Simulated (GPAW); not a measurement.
# SnSe2 (P-3m1) in GPAW: a series of runs, part 2 of 2

GPAW 26.7.0. Earlier steps stand in the parts before.

### Step 4. Relaxation of cell and atoms, BP86, target pressure 5 GPa, at which the enthalpy is minimised

Input file run.py:

```python
from ase.filters import FrechetCellFilter
from ase.io import read, write
from ase.optimize import FIRE
from ase.units import GPa
from gpaw import GPAW, PW, setup_paths

setup_paths.insert(0, '.')

atoms = read('SnSe2.cif')

calc = GPAW(mode=PW(600),
            xc='GGA_X_B88+GGA_C_P86',
            kpts={'size': (6, 6, 3), 'gamma': True},
            occupations={'name': 'fermi-dirac', 'width': 0.05},
            nbands=24,
            convergence={'density': 1e-06, 'energy': 1e-06, 'eigenstates': 1e-10},
            maxiter=150,
            txt='gpaw.txt')
atoms.calc = calc
opt = FIRE(FrechetCellFilter(atoms, scalar_pressure=5 * GPa), trajectory='relax.traj', logfile='-')
done = opt.run(fmax=0.02, steps=60)
calc.write('gs.gpw')
write('result.traj', atoms)
print('Converged:', done)
print('Cell:', atoms.cell.cellpar().round(4))
print('Volume:', round(atoms.get_volume(), 4))
print(atoms.get_scaled_positions().round(5))
```

Input file SnSe2.cif:

```cif
data_SnSe2
_cell_length_a 3.81100000
_cell_length_b 3.81100000
_cell_length_c 6.13600000
_cell_angle_alpha 90.00000000
_cell_angle_beta 90.00000000
_cell_angle_gamma 120.00000000
_space_group_name_H-M_alt 'P1'
_space_group_name_Hall 'P 1'
_space_group_IT_number 1
loop_
_space_group_symop_operation_xyz
'x,y,z'
loop_
_atom_site_label
_atom_site_type_symbol
_atom_site_symmetry_multiplicity
_atom_site_Wyckoff_symbol
_atom_site_fract_x
_atom_site_fract_y
_atom_site_fract_z
_atom_site_occupancy
Sn1 Sn 1 a 0.0000000000 0.0000000000 0.0000000000 1
Se1 Se 1 a 0.6666666667 0.3333333333 0.7510000000 1
Se2 Se 1 a 0.3333333333 0.6666666667 0.2490000000 1
```

Potentials or basis: PAW data sets generated in the run's folder for this functional, pw.

Command:

```sh
$ gpaw-setup -f GGA_X_B88+GGA_C_P86 Se Sn
$ OMP_NUM_THREADS=1 python run.py
```

gpaw.txt:

```text
__  _  _
 | _ |_)|_||  |
 |__||  | ||/\| - 26.7.0

Input parameters:
  mode=PW(ecut=600.0),
  convergence={'density': 1e-06, 'energy': 1e-06, 'eigenstates': 1e-10},
  kpts=MonkhorstPack(size=(6, 6, 3), gamma=True),
  maxiter=150,
  nbands=24,
  occupations=Occupations(name='fermi-dirac', width=0.05),
  xc=XC(name='GGA_X_B88+GGA_C_P86')

Diagonalizing LCAO Hamiltonian
Converting LCAO to pw mode

             Se

         Se

       Sn

Atoms  # Å, Bohr magnetons
|   | symbol |         x |        y |        z |    initial magnetic moments |
|---|--------|-----------|----------|----------|-----------------------------|
| 0 |     Sn |  0.000000 | 0.000000 | 0.000000 | ( 0.0000,  0.0000,  0.0000) |
| 1 |     Se |  1.905500 | 1.100141 | 4.608136 | ( 0.0000,  0.0000,  0.0000) |
| 2 |     Se | -0.000000 | 2.200282 | 1.527864 | ( 0.0000,  0.0000,  0.0000) |

Unit cell  # Å
| periodic |         x |        y |        z |  lengths |     angles |
|----------|-----------|----------|----------|----------|------------|
|      yes |  3.811000 | 0.000000 | 0.000000 | 3.811000 |  90.000000 |
|      yes | -1.905500 | 3.300423 | 0.000000 | 3.811000 |  90.000000 |
|      yes |  0.000000 | 0.000000 | 6.136000 | 6.136000 | 120.000000 |

Number of symmetries: 12
Symmetry operations  # r_c * U_cc + t_c -> r_c
|    | kind |            matrix            |
|----|------|------------------------------|
|  0 |  σ   |  1, 1, 0,  0,-1, 0,  0, 0, 1 |
|  1 |  S6  |  1, 1, 0, -1, 0, 0,  0, 0,-1 |
|  2 |  E   |  1, 0, 0,  0, 1, 0,  0, 0, 1 |
|  3 |  C2  |  1, 0, 0, -1,-1, 0,  0, 0,-1 |
|  4 |  C2  |  0, 1, 0,  1, 0, 0,  0, 0,-1 |
|  5 |  C3  |  0, 1, 0, -1,-1, 0,  0, 0, 1 |
|  6 |  S6  |  0,-1, 0,  1, 1, 0,  0, 0,-1 |
|  7 |  σ   |  0,-1, 0, -1, 0, 0,  0, 0, 1 |
|  8 |  σ   | -1, 0, 0,  1, 1, 0,  0, 0, 1 |
[... 446 lines left out ...]
Stress tensor  # eV/Ang^3
|         x |         y |         z |
|-----------|-----------|-----------|
| -0.032360 |  0.000000 |  0.000000 |
|  0.000000 | -0.032360 | -0.000000 |
|  0.000000 | -0.000000 | -0.037375 |

Forces  # eV/Ang
|        x |       y |        z |
|----------|---------|----------|
|  0.00000 | 0.00000 |  0.00000 |  # Sn   0
| -0.00000 | 0.00000 | -0.66576 |  # Se   1
|  0.00000 | 0.00000 |  0.66576 |  # Se   2

Interpolating wave functions to new cell
[... 232 lines left out ...]
Stress tensor  # eV/Ang^3
|         x |         y |         z |
|-----------|-----------|-----------|
| -0.028908 |  0.000000 |  0.000000 |
|  0.000000 | -0.028908 | -0.000000 |
|  0.000000 | -0.000000 | -0.030872 |

Forces  # eV/Ang
|        x |       y |        z |
|----------|---------|----------|
|  0.00000 | 0.00000 |  0.00000 |  # Sn   0
|  0.00000 | 0.00000 | -0.48585 |  # Se   1
| -0.00000 | 0.00000 |  0.48585 |  # Se   2

Interpolating wave functions to new cell
[... 232 lines left out ...]
Stress tensor  # eV/Ang^3
|         x |         y |         z |
|-----------|-----------|-----------|
| -0.025298 |  0.000000 |  0.000000 |
|  0.000000 | -0.025298 | -0.000000 |
|  0.000000 | -0.000000 | -0.022957 |

Forces  # eV/Ang
|       x |        y |        z |
|---------|----------|----------|
| 0.00000 | -0.00000 |  0.00000 |  # Sn   0
| 0.00000 |  0.00000 | -0.26500 |  # Se   1
| 0.00000 |  0.00000 |  0.26500 |  # Se   2

Interpolating wave functions to new cell
[... 480 lines left out ...]
Stress tensor  # eV/Ang^3
|         x |         y |         z |
|-----------|-----------|-----------|
| -0.022836 |  0.000000 |  0.000000 |
|  0.000000 | -0.022836 | -0.000000 |
|  0.000000 | -0.000000 | -0.011143 |

Forces  # eV/Ang
|        x |       y |        z |
|----------|---------|----------|
| -0.00000 | 0.00000 |  0.00000 |  # Sn   0
| -0.00000 | 0.00000 |  0.09919 |  # Se   1
|  0.00000 | 0.00000 | -0.09919 |  # Se   2

Interpolating wave functions to new cell
[... 1959 lines left out ...]
Stress tensor  # eV/Ang^3
|         x |         y |         z |
|-----------|-----------|-----------|
| -0.038541 |  0.000000 |  0.000000 |
|  0.000000 | -0.038541 | -0.000000 |
|  0.000000 | -0.000000 | -0.027314 |

Forces  # eV/Ang
|       x |        y |        z |
|---------|----------|----------|
| 0.00000 | -0.00000 |  0.00000 |  # Sn   0
| 0.00000 | -0.00000 |  0.01043 |  # Se   1
| 0.00000 |  0.00000 | -0.01043 |  # Se   2

Interpolating wave functions to new cell
[... 969 lines left out ...]
Stress tensor  # eV/Ang^3
|         x |         y |         z |
|-----------|-----------|-----------|
| -0.032387 |  0.000000 |  0.000000 |
|  0.000000 | -0.032387 |  0.000000 |
|  0.000000 |  0.000000 | -0.025546 |

Forces  # eV/Ang
|        x |       y |        z |
|----------|---------|----------|
|  0.00000 | 0.00000 |  0.00000 |  # Sn   0
| -0.00000 | 0.00000 |  0.02336 |  # Se   1
|  0.00000 | 0.00000 | -0.02336 |  # Se   2

Interpolating wave functions to new cell
[... 169 lines left out ...]
SCF iterations
|iter     | |      energy | eigst |  dens |
|---------|-|-------------|-------|-------|
|iter:   1| |  -11.479309 | -2.42 |       |
|iter:   2| |  -11.479234 | -4.80 | -2.57 |
|iter:   3| |  -11.478622 | -4.97 | -2.60 |
|iter:   4| |  -11.478605 | -6.11 | -3.29 |
|iter:   5| |  -11.478603c| -6.96 | -3.85 |
|iter:   6| |  -11.478603c| -7.35 | -4.15 |
|iter:   7| |  -11.478603c| -8.32 | -4.70 |
|iter:   8| |  -11.478604c| -9.75 | -5.58 |
|iter:   9| |  -11.478604c|-10.15c| -6.25c|

Converge
[... cut ...]
-|-|-------------|-------|-------|
|iter:   1| |  -11.455926 | -5.65 |       |
|iter:   2| |  -11.455926 | -7.96 | -3.96 |
|iter:   3| |  -11.455925c| -7.72 | -4.01 |
|iter:   4| |  -11.455925c| -9.01 | -4.59 |
|iter:   5| |  -11.455925c| -9.48 | -4.98 |
|iter:   6| |  -11.455925c|-10.52c| -5.54 |
|iter:   7| |  -11.455925c|-11.00c| -6.18c|
[... 294 lines left out ...]
Stress tensor  # eV/Ang^3
|         x |         y |         z |
|-----------|-----------|-----------|
| -0.032375 |  0.000000 |  0.000000 |
|  0.000000 | -0.032375 |  0.000000 |
|  0.000000 |  0.000000 | -0.030361 |

Forces  # eV/Ang
|        x |       y |        z |
|----------|---------|----------|
|  0.00000 | 0.00000 |  0.00000 |  # Sn   0
|  0.00000 | 0.00000 |  0.01162 |  # Se   1
| -0.00000 | 0.00000 | -0.01162 |  # Se   2

Interpolating wave functions to new cell
[... 1217 lines left out ...]
Forces  # eV/Ang
|        x |        y |        z |
|----------|----------|----------|
| -0.00000 |  0.00000 |  0.00000 |  # Sn   0
|  0.00000 | -0.00000 |  0.00438 |  # Se   1
| -0.00000 |  0.00000 | -0.00438 |  # Se   2

# Writing to gs.gpw (mode='')
```

Hardware: 1 thread of Intel Xeon Platinum 8488C (Sapphire Rapids), shared host.

Results:

* Free energy: -11.4588 eV
* Relaxed volume: 24.42 Å³/atom
* Relaxed cell: a = 3.810 Å, b = 3.810 Å, c = 5.826 Å, α = 90.00°, β = 90.00°, γ = 120.00°
* Space group after relaxing (to 0.05 Å): P-3m1 (No. 164)
* Energy change on relaxing (the enthalpy is what falls): +10.8 meV/atom
* Ionic steps: 44
* Pressure after relaxing: 5.0 GPa
* Largest force after relaxing: 0.004 eV/Å
* Band gap on the k mesh: 0.41 eV, indirect (least direct gap 0.71 eV)

Forces on the atoms (eV/Å):
```
Sn   0.000  0.000  0.000
Se   0.000  0.000  0.004
Se   0.000  0.000 -0.004
```

The path:
```
step  energy change (eV)  largest force (eV/Å)  pressure (GPa)  volume (Å³)
   1              0.0000                0.7665            5.87        77.18
   3             -0.0368                0.4858            4.74        77.45
   5             -0.0579                0.0539            3.29        77.43
   7             -0.0300                0.1760            3.22        76.22
   9              0.0242                0.1074            4.81        74.01
  11              0.0588                0.0122            5.99        72.80
  13              0.0503                0.0016            5.75        73.00
  15              0.0375                0.0187            5.38        73.32
  17              0.0239                0.0271            5.00        73.67
  19              0.0118                0.0110            4.69        74.00
  21              0.0071                0.0417            4.62        74.11
  23              0.0093                0.0726            4.70        74.04
  25              0.0103                0.0681            4.72        74.00
  27              0.0122                0.0605            4.75        73.93
  29              0.0149                0.0500            4.80        73.83
  31              0.0189                0.0354            4.86        73.70
  33              0.0246                0.0160            4.95        73.50
  35              0.0315                0.0047            5.05        73.28
  37              0.0346                0.0129            5.09        73.18
  39              0.0342                0.0116            5.08        73.19
  41              0.0336                0.0094            5.07        73.21
  43              0.0328                0.0063            5.05        73.24
  44              0.0323                0.0044            5.04        73.25
```

Final structure:
```cif
data_structure
_symmetry_space_group_name_H-M 'P 1'
_symmetry_Int_Tables_number 1
_cell_length_a 3.8103
_cell_length_b 3.8103
_cell_length_c 5.8262
_cell_angle_alpha 90.000
_cell_angle_beta 90.000
_cell_angle_gamma 120.000
_cell_volume 73.25
loop_
_atom_site_label
_atom_site_type_symbol
_atom_site_fract_x
_atom_site_fract_y
_atom_site_fract_z
_atom_site_occupancy
Sn1 Sn 0.00000 0.00000 0.00000 1
Se1 Se 0.66667 0.33333 0.72777 1
Se2 Se 0.33333 0.66667 0.27223 1
```

Levels at points of the mesh, in eV from the valence-band top:
```tsv
k point	band 10	band 11	band 12	band 13	band 14	band 15	band 16	band 17
(0.00, 0.00, 0.00)	-0.81	-0.70	-0.70	-0.05	0.66	2.91	4.48	4.48
(0.50, 0.50, 0.00)	-3.52	-2.87	-1.97	-0.39	1.20	3.44	4.73	4.85
```

Caveat: the real-space grid changes only in steps as the cell moves; spin-orbit coupling is left out, which moves the levels of the heavy elements; an odd mesh through Γ misses points on the zone boundary, where band edges often lie.

### Step 5. Single point, PBE

Input file run.py:

```python
from ase.dft.bandgap import bandgap
from ase.io import read, write
from ase.units import GPa
from gpaw import GPAW, PW

atoms = read('SnSe2.xyz')

calc = GPAW(mode=PW(500),
            xc='PBE',
            kpts={'size': (7, 7, 4), 'gamma': True},
            occupations={'name': 'fermi-dirac', 'width': 0.05},
            nbands=24,
            maxiter=120,
            txt='gpaw.txt')
atoms.calc = calc
energy = atoms.get_potential_energy()
forces = atoms.get_forces()
stress = atoms.get_stress()
calc.write('gs.gpw')
write('result.traj', atoms)
print(f'Energy: {energy:.6f} eV')
print('Forces (eV/A):')
print(forces.round(4))
print('Stress (GPa):', (stress / GPa).round(3))
print('Fermi level:', round(calc.get_fermi_level(), 4), 'eV')
print(f'Gap: {bandgap(calc)[0]:.4f} eV, direct: {bandgap(calc, direct=True)[0]:.4f} eV')
```

Input file SnSe2.xyz:

```xyz
3
Lattice="3.8110000000 0.0000000000 0.0000000000 -1.9055000000 3.3004228138 0.0000000000 0.0000000000 0.0000000000 6.1360000000" Properties=species:S:1:pos:R:3 pbc="T T T"
Sn     0.0000000000      0.0000000000      0.0000000000
Se     1.9055000002      1.1001409378      4.6081360000
Se    -0.0000000002      2.2002818760      1.5278640000
```

Potentials or basis: GPAW PAW data sets (gpaw-data 1.2.1), pw.

Command:

```sh
$ OMP_NUM_THREADS=1 python run.py
```

gpaw.txt:

```text
__  _  _
 | _ |_)|_||  |
 |__||  | ||/\| - 26.7.0

Input parameters:
  mode=PW(ecut=500.0),
  kpts=MonkhorstPack(size=(7, 7, 4), gamma=True),
  maxiter=120,
  nbands=24,
  occupations=Occupations(name='fermi-dirac', width=0.05),
  xc=XC(name='PBE')

Diagonalizing LCAO Hamiltonian
Converting LCAO to pw mode

             Se

         Se

       Sn

Atoms  # Å, Bohr magnetons
|   | symbol |         x |        y |        z |    initial magnetic moments |
|---|--------|-----------|----------|----------|-----------------------------|
| 0 |     Sn |  0.000000 | 0.000000 | 0.000000 | ( 0.0000,  0.0000,  0.0000) |
| 1 |     Se |  1.905500 | 1.100141 | 4.608136 | ( 0.0000,  0.0000,  0.0000) |
| 2 |     Se | -0.000000 | 2.200282 | 1.527864 | ( 0.0000,  0.0000,  0.0000) |

Unit cell  # Å
| periodic |         x |        y |        z |  lengths |     angles |
|----------|-----------|----------|----------|----------|------------|
|      yes |  3.811000 | 0.000000 | 0.000000 | 3.811000 |  90.000000 |
|      yes | -1.905500 | 3.300423 | 0.000000 | 3.811000 |  90.000000 |
|      yes |  0.000000 | 0.000000 | 6.136000 | 6.136000 | 120.000000 |

Number of symmetries: 12
Symmetry operations  # r_c * U_cc + t_c -> r_c
|    | kind |            matrix            |
|----|------|------------------------------|
|  0 |  σ   |  1, 1, 0,  0,-1, 0,  0, 0, 1 |
|  1 |  S6  |  1, 1, 0, -1, 0, 0,  0, 0,-1 |
|  2 |  E   |  1, 0, 0,  0, 1, 0,  0, 0, 1 |
|  3 |  C2  |  1, 0, 0, -1,-1, 0,  0, 0,-1 |
|  4 |  C2  |  0, 1, 0,  1, 0, 0,  0, 0,-1 |
|  5 |  C3  |  0, 1, 0, -1,-1, 0,  0, 0, 1 |
|  6 |  S6  |  0,-1, 0,  1, 1, 0,  0, 0,-1 |
|  7 |  σ   |  0,-1, 0, -1, 0, 0,  0, 0, 1 |
|  8 |  σ   | -1, 0, 0,  1, 1, 0,  0, 0, 1 |
|  9 |  i   | -1, 0, 0,  0,-1, 0,  0, 0,-1 |
| 10 |  C3  | -1,-1, 0,  1, 0, 0,  0, 0, 1 |
| 11 |  C2  | -1,-1, 0,  0, 1, 0,  0, 0,-1 |

BZ-sampling:
  Number of BZ points: 196
  Number of IBZ points: 28

  Monkhorst-Pack size: [7, 7, 4]
  Monkhorst-Pack shift: [0.0, 0.0, 0.125]

K-points  # in reciprocal-cell coordinates
|     |                                coordinates |     weight |
|-----|--------------------------------------------|------------|
|   0 | (  0.00000000,   0.00000000,   0.00000000) | 0.00510204 |
|   1 | (  0.00000000,   0.00000000,   0.25000000) | 0.01020408 |
|   2 | (  0.00000000,   0.00000000,   0.50000000) | 0.00510204 |
[... 67 lines left out ...]
      rc: 0.27  # [Å]
      lmax: 2
    cutoffs:
      filter: 1.77  # [Å]
      core: 2.67  # [Å]
    projectors
    | kind |    occ | energy [eV] | rcut [Å] |
    |------|--------|-------------|----------|
    |   4s |  2.000 |     -17.277 |    0.847 |
    |   4p |  4.000 |      -6.512 |    1.005 |
    |    s |        |       9.935 |    0.847 |
    |    p |        |      20.699 |    1.005 |
    |    d |        |       0.000 |    0.847 |

    Using partial waves for Se as LCAO basis

Reference energy: -300217.757568  # eV

eigensolver:
  PPCG
  Converge bands: occupied
  niter=2

density mixing:
  MSR1-Mixer
  Pratt-step length: 0.05
  Maximum mixing coefficient: 0.75
  Old densities: 10
  SVD Regularization: 0.005
  Good broyden scale: 1.0
  Trust region scale: 1.0
  Backstep threshold: 4.0
  History deletion threshold: 6.0
  Fourier metric: weight=20.0, sigma=0.015

occupation numbers:
  Fermi-Dirac:
    width: 0.0500  # eV

poisson solver:
  ecut: 4000.0  # eV

xc functional:
  name: PBE with 2 nearest neighbor stencil

convergence criteria:
- Maximum [total energy] change in last 3 cyles: 0.0005 eV / valence electron
- Maximum integral of absolute [dens]ity change: 0.0001 electrons / valence electron
- Maximum integral of absolute [eigenst]ate change: 4e-08 eV^2 / valence electron
maximum number of iterations: 120

SCF iterations
|iter     | |      energy | eigst |  dens |
|---------|-|-------------|-------|-------|
|iter:   1| |  -12.184022 | +0.01 |       |
|iter:   2| |  -12.132489 | -2.22 | -1.22 |
|iter:   3| |  -11.957066 | -2.02 | -1.26 |
|iter:   4| |  -11.952039 | -2.79 | -1.77 |
|iter:   5| |  -11.952021c| -4.19 | -2.35 |
|iter:   6| |  -11.952011c| -4.58 | -2.62 |
|iter:   7| |  -11.952029c| -5.90 | -3.40 |
|iter:   8| |  -11.952031c| -6.86 | -3.96 |
|iter:   9| |  -11.952031c| -7.48c| -4.78c|

Converged in 9 steps
Energy contributions relative to reference atoms: (reference = -300217.757568)

Energy contributions:
  Kinetic:          30.655210
  Coulomb:         -27.492780
  Zero:             -0.121344
  External:          0.000000
  Xc:              -14.993105
  Entropy:          -0.000023
  Spinorbit:         0.000000
  ----------------------------
  Free energy:     -11.952043
  Extrapolated:    -11.952031

dipole moment: (-6.350276, -10.999001, -20.448857)  # |e|*Ang

Fermi level: 5.554
Eigenvalues  # (at kpt = [0.000, 0.000, 0.000])
| band index |      eig [eV] | occ [0-2] |
|------------|---------------|-----------|
|          0 |       -16.127 |     2.000 |
|        ... |               |           |
|          5 |        -8.852 |     2.000 |
|          6 |        -7.075 |     2.000 |
|          7 |        -0.907 |     2.000 |
|          8 |         4.433 |     2.000 |
|          9 |         4.433 |     2.000 |
|         10 |         4.744 |     2.000 |
[... 8 lines left out ...]
|         19 |        14.091 |     0.000 |
|         20 |        14.781 |     0.000 |
|        ... |               |           |
|         23 |        15.931 |     0.000 |

Gap: 0.817 eV
Transition (v -> c):
  (s=0, k=0, n=12, [0.00, 0.00, 0.00]) -> (s=0, k=18, n=13, [0.43, 0.00, -0.25])
Direct/indirect transitions are different
Direct gap: 1.106 eV
Transition at: (s=0, k=0, n=12, [0.00, 0.00, 0.00])

Forces  # eV/Ang
|        x |        y |        z |
|----------|----------|----------|
|  0.00000 |  0.00000 |  0.00000 |  # Sn   0
| -0.00000 | -0.00000 | -0.76065 |  # Se   1
| -0.00000 |  0.00000 |  0.76065 |  # Se   2

Stress tensor  # eV/Ang^3
|         x |         y |         z |
|-----------|-----------|-----------|
| -0.028537 |  0.000000 |  0.000000 |
|  0.000000 | -0.028537 | -0.000000 |
|  0.000000 | -0.000000 | -0.037945 |

# Writing to gs.gpw (mode='')
```

Results:

| Property | Result |
| --- | --- |
| Free energy | -11.9520 eV |
| Pressure | 5.1 GPa |
| Largest force | 0.761 eV/Å |
| Band gap on the k mesh | 0.82 eV, indirect (least direct gap 1.11 eV) |

Forces on the atoms (eV/Å):
```
Sn   0.000  0.000  0.000
Se   0.000  0.000 -0.761
Se   0.000  0.000  0.761
```

Caveat: the cutoff is short for stress and forces, so pressures can be off by a GPa or more; spin-orbit coupling is left out, which moves the levels of the heavy elements; an odd mesh through Γ misses points on the zone boundary, where band edges often lie; this functional lacks dispersion, which binds the layers, so the pressure and a relaxed spacing across them are unreliable.

### Step 6. Overview

```tsv
task	level	potentials or basis	cell	k mesh	cutoff (eV)	maxiter	optimizer	fmax	max steps	target pressure	gap on the mesh (eV)	pressure (GPa)	largest force (eV/Å)
single point	PBE	GPAW PAW data sets (gpaw-data 1.2.1), pw	as given	7 × 7 × 4	450	120	-	-	-	-	0.82	4.6	0.76
relaxation of cell and atoms	MS2	GPAW PAW data sets (gpaw-data 1.2.1), pw	relaxed	6 × 6 × 3	600	150	LBFGS	0.02 eV/Å	60	-	1.08	-0.1	-
relaxation of cell and atoms	BP86	PAW data sets generated in the run's folder for this functional, pw	relaxed to 5 GPa	6 × 6 × 3	600	150	FIRE	0.02 eV/Å	60	5 GPa	0.41	5.0	-
single point	PBE	GPAW PAW data sets (gpaw-data 1.2.1), pw	as given	7 × 7 × 4	500	120	-	-	-	-	0.82	5.1	0.76
```

Alike in all rows: no spin polarisation; smearing fermi-dirac 0.05 eV.

Caveats: spin-orbit coupling is left out, which moves the levels of the heavy elements; an odd mesh through Γ misses points on the zone boundary, where band edges often lie; the cutoff is short for stress and forces, so pressures can be off by a GPa or more (some runs); this functional lacks dispersion, which binds the layers, so the pressure and a relaxed spacing across them are unreliable (some runs); the real-space grid changes only in steps as the cell moves (some runs); the PAW data sets were made with another functional, which shifts forces and pressure a little (some runs).

Absolute energies hang on the potentials; compare differences alone.
